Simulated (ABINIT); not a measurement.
Here is an ABINIT 10.8.3 (patched build) calculation.

File run.abi:

```
pp_dirpath "./"
pseudos "Pt.GGA_PBE-JTH.xml, Sn.GGA_PBE-JTH.xml"

acell 8.5853301607 8.5853301607 8.5853301607
rprim
     0.0000000000     0.7071067812     0.7071067812
     0.7071067812     0.0000000000     0.7071067812
     0.7071067812     0.7071067812     0.0000000000
ntypat 2
znucl 78 50
natom 3
typat 1 2 2
xred
     0.0000000000     0.0000000000     0.0000000000
     0.7500000000     0.7500000000     0.7500000000
     0.2500000000     0.2500000000     0.2500000000

ecut 26.0
pawecutdg 48.0
pawxcdev 0

kptopt 1
ngkpt 7 7 7
nshiftk 1
shiftk 0.0 0.0 0.0

ixc 11

nband 23
occopt 3
tsmear 0.00183747

nstep 100
tolvrs 1.0e-9

iomode 3
prtwf 0
prtden 0
prteig 0
prtebands 0
```

Potentials or basis: JTH PAW PBE v2.0.

Command:

```sh
$ abinit run.abi > log 2>&1
```

Estimate the pressure.

6.0 GPa.

What does it give for the band gap on the k mesh?

None (metal or under the smearing width).

Spin-orbit coupling is left out, which matters for the levels of Pt.

Timing: the PBE single point behind this (3 atoms in its input) took 84 s of wall time on one thread of Arm Neoverse V1. The host was shared with other jobs.
